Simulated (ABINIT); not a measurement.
# TiAu (Pm-3m) in ABINIT: band structure with PBEsol

Aim: the band structure of TiAu with PBEsol.

Program: ABINIT 10.8.3 (patched build). These are calculated values, not measurements. Logs are shortened: lines on timing, memory, paths and dates and some standing lists are left out, and cuts for length are marked. The log counts tension as positive stress, the text compression.

### 1 Starting point

The structure is cubic, space group Pm-3m (No. 221). The conventional cell has a = 3.254 Å, b = 3.254 Å, c = 3.254 Å, α = 90.00°, β = 90.00°, γ = 90.00°. Au (site symmetry m-3m) has 8 Ti at 2.82 Å as nearest neighbours. Ti (site symmetry m-3m) has 8 Au at 2.82 Å as nearest neighbours.

Measurements of this composition are mostly on another form, of space group No. 51.

### 2 Band structure, PBEsol

run.abi

```
# Datasets: ground state, then fixed potential
ndtset 2

# Pseudopotentials
pp_dirpath "./"
pseudos "Au.upf, Ti.upf"

# Structure
acell 3*1.0 Angstrom
rprim
     3.2540000000     0.0000000000     0.0000000000
     0.0000000000     3.2540000000     0.0000000000
     0.0000000000     0.0000000000     3.2540000000
ntypat 2
znucl 79 22
natom 2
typat 1 2
xcart
     0.0000000000     0.0000000000     0.0000000000
     3.0745844048     3.0745844048     3.0745844048

# Plane-wave basis
ecut 42.0

# Exchange and correlation
ixc -116133

# Bands and occupations
occopt 3
tsmear 0.05 eV

# SCF cycle
nstep 100

# Output
iomode 3
prtwf 0
prteig 0
prtebands 0
enunit 1
prtden1 1
prtvha1 1
prtvclmb1 1
prtpot1 1
prtelf1 1

# Dataset 1
kptopt1 1
ngkpt1 8 8 8
nshiftk1 1
shiftk1 0.0 0.0 0.0
nband1 20
tolvrs1 1.0e-10

# Dataset 2: bands along G-X-M-G-R-X
iscf2 -2
getden2 1
nband2 26
nbdbuf2 4
tolwfr2 1.0e-11
kptopt2 -5
ndivsm2 6
prteig2 1
kptbounds2
     0.0000000000     0.0000000000     0.0000000000
     0.0000000000     0.5000000000     0.0000000000
     0.5000000000     0.5000000000     0.0000000000
     0.0000000000     0.0000000000     0.0000000000
     0.5000000000     0.5000000000     0.5000000000
     0.0000000000     0.5000000000     0.0000000000
```

Potentials or basis: PseudoDojo NC SR PBEsol v0.4.1 standard.

Started as:

```bash
$ abinit run.abi > log 2>&1
```

run.abo:

```text
.Version 10.8.3 of ABINIT
 DATASET    1 : space group Pm -3 m (#221); Bravais cP (primitive cubic)
================================================================================
 Values of the parameters that define the memory need for DATASET  1.
     intxc =       0    ionmov =       0      iscf =       7    lmnmax =       7
     lnmax =       7     mgfft =      36  mpssoang =       4    mqgrid =    3001
     natom =       2  nloc_mem =       1    nspden =       1   nspinor =       1
    nsppol =       1      nsym =      48    n1xccc =    2501    ntypat =       2
    occopt =       3   xclevel =       2
       mpw =        3050          nfft =       46656          nkpt =          35
================================================================================
================================================================================

 DATASET    2 : space group Pm -3 m (#221); Bravais cP (primitive cubic)
================================================================================
 Values of the parameters that define the memory need for DATASET  2.
     intxc =       0    ionmov =       0      iscf =      -2    lmnmax =       7
     lnmax =       7     mgfft =      36  mpssoang =       4    mqgrid =    3001
     natom =       2  nloc_mem =       1    nspden =       1   nspinor =       1
    nsppol =       1      nsym =      48    n1xccc =    2501    ntypat =       2
    occopt =       3   xclevel =       2
       mpw =        3061          nfft =       46656          nkpt =          39
================================================================================
================================================================================

--------------------------------------------------------------------------------
------------- Echo of variables that govern the present computation ------------
--------------------------------------------------------------------------------
 -outvars: echo values of preprocessed input variables --------
            acell      1.8897261259E+00  1.8897261259E+00  1.8897261259E+00 Bohr
              amu      1.96966540E+02  4.78800000E+01
             ecut      4.20000000E+01 Hartree
           enunit           1
           getden1          0
           getden2          1
             iscf1          7
             iscf2         -2
              ixc     -116133
           jdtset        1    2
           kptopt1          1
           kptopt2         -5
         kptrlatt        8    0    0      0    8    0      0    0    8
          kptrlen1     4.91933505E+01
          kptrlen2     3.00000000E+01
            natom           2
            nband1         20
            nband2         26
           nbdbuf1          0
           nbdbuf2          4
           ndtset           2
           ndivsm1          0
           ndivsm2          6
            ngfft          36      36      36
             nkpt1         35
             nkpt2         39
            nstep         100
             nsym          48
           ntypat           2
           occopt           3
        prtebands           0
           prteig1          0
           prteig2          1
           prtelf1          1
           prtelf2          0
           prtpot1          1
           prtpot2          0
         prtvclmb1          1
         prtvclmb2          0
           prtvha1          1
           prtvha2          0
            prtwf           0
            rprim      3.2540000000E+00  0.0000000000E+00  0.0000000000E+00
                       0.0000000000E+00  3.2540000000E+00  0.0000000000E+00
[... 210 lines left out ...]
 Unit cell volume ucvol=  2.3251408E+02 bohr^3
 Angles (23,13,12)=  9.00000000E+01  9.00000000E+01  9.00000000E+01 degrees

 getcut: wavevector=  0.0000  0.0000  0.0000  ngfft=  36  36  36
         ecut(hartree)=     42.000   => boxcut(ratio)=   2.00676
--------------------------------------------------------------------------------

================================================================================
 Non-SCF case, kpt    1 (  0.00000  0.00000  0.00000), residuals and eigenvalues=
  2.92E-12  4.15E-12  2.96E-12  8.95E-12  2.82E-12  2.33E-12  1.98E-12  2.61E-12
  4.83E-12  9.58E-12  2.51E-12  7.93E-12  3.27E-12  3.31E-12  6.66E-12  5.75E-12
  4.89E-12  3.79E-12  5.13E-12  3.07E-12  4.54E-12  4.16E-12  1.67E-10  1.05E-06
  1.25E-05  5.82E-12
 -3.4792E+00 -1.6880E+00 -1.6880E+00 -1.6880E+00 -1.6725E+00 -8.0094E-01
 -8.0094E-01 -8.0094E-01  1.1153E-01  2.0297E-01  2.0297E-01  2.7173E-01
  2.7173E-01  2.7173E-01  4.4168E-01  4.4168E-01  5.0334E-01  5.0334E-01
  5.0334E-01  6.7665E-01  6.7665E-01  6.7665E-01  9.1252E-01  9.6752E-01
  9.6752E-01  1.0347E+00
 Non-SCF case, kpt    2 (  0.00000  0.08333  0.00000), residuals and eigenvalues=
  8.02E-12  2.20E-12  5.82E-12  2.76E-12  9.01E-12  9.70E-12  3.93E-12  2.14E-12
  6.90E-13  1.79E-12  8.49E-12  6.56E-12  9.81E-12  7.79E-12  1.23E-12  1.47E-12
  4.79E-12  2.66E-12  5.86E-12  6.82E-12  8.75E-12  3.95E-12  1.08E-09  1.29E-07
[... 362 lines left out ...]
 -8.0084E-01 -8.0082E-01  1.9669E-01  2.2720E-01  2.4745E-01  2.5514E-01
  2.7835E-01  3.0142E-01  3.4224E-01  4.0736E-01  4.4008E-01  4.4867E-01
  4.8547E-01  5.2672E-01  8.4367E-01  8.8249E-01  9.1017E-01  9.1762E-01
  9.7196E-01  1.0093E+00
 Non-SCF case, kpt   39 (  0.00000  0.50000  0.00000), residuals and eigenvalues=
  8.06E-12  4.82E-12  6.77E-12  4.04E-12  3.00E-12  1.11E-12  8.51E-12  4.99E-12
  2.93E-12  6.37E-12  3.45E-12  8.03E-12  3.34E-12  3.98E-12  9.09E-12  1.50E-12
  2.19E-12  6.36E-12  5.51E-12  9.55E-12  7.97E-12  3.92E-12  6.29E-12  4.02E-06
  4.43E-08  3.16E-08
 -3.4792E+00 -1.6898E+00 -1.6879E+00 -1.6879E+00 -1.6712E+00 -8.0580E-01
 -8.0069E-01 -8.0069E-01  1.9351E-01  2.2565E-01  2.5748E-01  2.5748E-01
  2.8239E-01  2.8803E-01  3.4309E-01  4.0258E-01  4.4060E-01  4.4060E-01
  4.8403E-01  5.2657E-01  9.0458E-01  9.0458E-01  9.1050E-01  9.5024E-01
  9.5342E-01  9.7512E-01

--- !ResultsGS
iteration_state: {dtset: 2, }
comment   : Summary of ground state results
lattice_vectors:
- [  6.1491688,   0.0000000,   0.0000000, ]
- [  0.0000000,   6.1491688,   0.0000000, ]
- [  0.0000000,   0.0000000,   6.1491688, ]
lattice_lengths: [   6.14917,    6.14917,    6.14917, ]
lattice_angles: [ 90.000,  90.000,  90.000, ] # degrees, (23, 13, 12)
lattice_volume:   2.3251408E+02
convergence: {deltae:  0.000E+00, res2:  0.000E+00, residm:  9.963E-12, diffor:  0.000E+00, }
etotal    :  -2.06747901E+02
entropy   :   0.00000000E+00
fermie    :   4.32401381E-01
cartesian_stress_tensor: null
pressure_GPa: null
xred      :
- [  0.0000E+00,   0.0000E+00,   0.0000E+00, Au]
- [  5.0000E-01,   5.0000E-01,   5.0000E-01, Ti]
cartesian_forces: null
force_length_stats: {min: null, max: null, mean: null, }
...

 Integrated electronic density in atomic spheres:
 ------------------------------------------------
 Atom  Sphere_radius  Integrated_density
    1        2.00000         15.56492465
    2        2.00000          9.44069570
================================================================================

 ----iterations are completed or convergence reached----

 Mean square residual over all n,k,spin=   46.173E-13; max=  99.635E-13
 reduced coordinates (array xred) for    2 atoms
       0.000000000000      0.000000000000      0.000000000000
       0.500000000000      0.500000000000      0.500000000000

 cartesian coordinates (angstrom) at end:
    1      0.00000000000000     0.00000000000000     0.00000000000000
    2      1.62700000000000     1.62700000000000     1.62700000000000
 length scales=  1.889726125908  1.889726125908  1.889726125908 bohr
              =  1.000000000000  1.000000000000  1.000000000000 angstroms
 Eigenvalues (   eV  ) for nkpt=  39  k points:
 kpt#   1, nband= 26, wtk=  1.00000, kpt=  0.0000  0.0000  0.0000 (reduced coord)
 -94.67334  -45.93358  -45.93358  -45.93358  -45.51019  -21.79468  -21.79468  -21.79468
   3.03479    5.52304    5.52304    7.39419    7.39419    7.39419   12.01876   12.01876
  13.69655   13.69655   13.69655   18.41259   18.41259   18.41259   24.83106   26.32752
  26.32757   28.15602
 kpt#   2, nband= 26, wtk=  1.00000, kpt=  0.0000  0.0833  0.0000 (reduced coord)
 -94.67330  -45.93705  -45.93344  -45.93344  -45.50766  -21.80363  -21.79422  -21.79422
   3.15650    5.55855    5.59362    7.36692    7.36692    7.41228   11.95294   12.03492
  13.51889   13.51889   13.66243   17.78224   18.74915   18.74915   25.18686   26.30234
  26.68417   28.00819
 kpt#   3, nband= 26, wtk=  1.00000, kpt=  0.0000  0.1667  0.0000 (reduced coord)
 -94.67321  -45.94637  -45.93305  -45.93305  -45.50094  -21.82800  -21.79297  -21.79297
   3.50773    5.65900    5.80020    7.29344    7.29344    7.46260   11.76990   12.03624
  13.11206   13.11206   13.56855   16.46337   19.62814   19.62814   25.27363   26.22960
  27.68054   28.54677
 kpt#   4, nband= 26, wtk=  1.00000, kpt=  0.0000  0.2500  0.0000 (reduced coord)
 -94.67308  -45.95871  -45.93252  -45.93252  -45.49213  -21.86112  -21.79125  -21.79125
[... 164 lines left out ...]
 -94.67266  -45.97565  -45.93504  -45.93490  -45.47897  -21.92030  -21.80389  -21.80236
   5.61042    6.31069    6.35331    6.78194    7.30093    8.83496    9.26650   11.43732
  11.91921   12.78489   13.30364   14.37816   21.32816   22.90919   23.46032   23.83771
  27.78289   28.58660
 kpt#  38, nband= 26, wtk=  1.00000, kpt=  0.0625  0.5000  0.0625 (reduced coord)
 -94.67277  -45.98048  -45.93239  -45.93235  -45.47655  -21.92506  -21.79200  -21.79155
   5.35233    6.18244    6.73340    6.94267    7.57439    8.20203    9.31287   11.08485
  11.97524   12.20884   13.21039   14.33275   22.95743   24.01391   24.76708   24.96969
  26.44841   27.46369
 kpt#  39, nband= 26, wtk=  1.00000, kpt=  0.0000  0.5000  0.0000 (reduced coord)
 -94.67281  -45.98228  -45.93145  -45.93145  -45.47558  -21.92683  -21.78782  -21.78782
   5.26561    6.14024    7.00645    7.00645    7.68423    7.83773    9.33608   10.95466
  11.98944   11.98944   13.17126   14.32876   24.61487   24.61487   24.77607   25.85735
  25.94378   26.53441

== END DATASET(S) ==============================================================
================================================================================

 -outvars: echo values of variables after computation  --------
            acell      1.8897261259E+00  1.8897261259E+00  1.8897261259E+00 Bohr
           etotal1    -2.0674790145E+02
            fcart1    -0.0000000000E+00 -0.0000000000E+00 -0.0000000000E+00
                      -0.0000000000E+00 -0.0000000000E+00 -0.0000000000E+00
            rprim      3.2540000000E+00  0.0000000000E+00  0.0000000000E+00
                       0.0000000000E+00  3.2540000000E+00  0.0000000000E+00
                       0.0000000000E+00  0.0000000000E+00  3.2540000000E+00
           strten1     1.7410156027E-04  1.7410156027E-04  1.7410156027E-04
                       0.0000000000E+00  0.0000000000E+00  0.0000000000E+00
           xangst      0.0000000000E+00  0.0000000000E+00  0.0000000000E+00
                       1.6270000000E+00  1.6270000000E+00  1.6270000000E+00
             xred      0.0000000000E+00  0.0000000000E+00  0.0000000000E+00
                       5.0000000000E-01  5.0000000000E-01  5.0000000000E-01
 Calculation completed.
```

Wall time 86 s (1 thread of AMD EPYC 7R43 (Zen 3), shared host); peak memory 0.11 GiB.

Results:

```yaml
Free_energy: -5625.8970 eV
Pressure: -5.1 GPa
Band_gap_on_the_k_mesh: none (metal or under the smearing width)
Valence_electrons_inside_the_program's_atomic_spheres: Au 15.56; Ti 9.44
```

Levels at the corners of the path, in eV from the Fermi level:
| point | band 12 | band 13 | band 14 | band 15 | band 16 | band 17 | band 18 | band 19 | band 20 | band 21 |
| --- | --- | --- | --- | --- | --- | --- | --- | --- | --- | --- |
| Γ | -4.37 | -4.37 | -4.37 | 0.25 | 0.25 | 1.93 | 1.93 | 1.93 | 6.65 | 6.65 |
| X | -4.76 | -4.08 | -3.93 | -2.43 | -0.81 | 0.22 | 0.22 | 1.41 | 2.56 | 12.85 |
| M | -5.19 | -3.34 | -2.10 | -0.37 | -0.37 | 0.68 | 1.91 | 1.91 | 2.13 | 4.95 |
| Γ | -4.37 | -4.37 | -4.37 | 0.25 | 0.25 | 1.93 | 1.93 | 1.93 | 6.65 | 6.65 |
| R | -3.30 | -3.30 | -1.94 | -1.94 | -1.94 | 2.18 | 2.18 | 2.27 | 7.50 | 7.50 |
| X | -4.76 | -4.08 | -3.93 | -2.43 | -0.81 | 0.22 | 0.22 | 1.41 | 2.56 | 12.85 |

Caveat: spin-orbit coupling is left out, which moves the levels of the heavy elements.

### 3 For comparison

An earlier run on the cell as given: functional PBEsol; potentials or basis PseudoDojo NC SR PBEsol v0.4.1 standard; cutoff 1143 eV; k mesh 8 × 8 × 8; occupations fermi-dirac, width 0.05 eV; no spin polarisation.

- Pressure: -5.1 GPa
- Band gap on the k mesh: none (metal or under the smearing width)
- Valence electrons inside the program's atomic spheres: Au 15.56; Ti 9.44
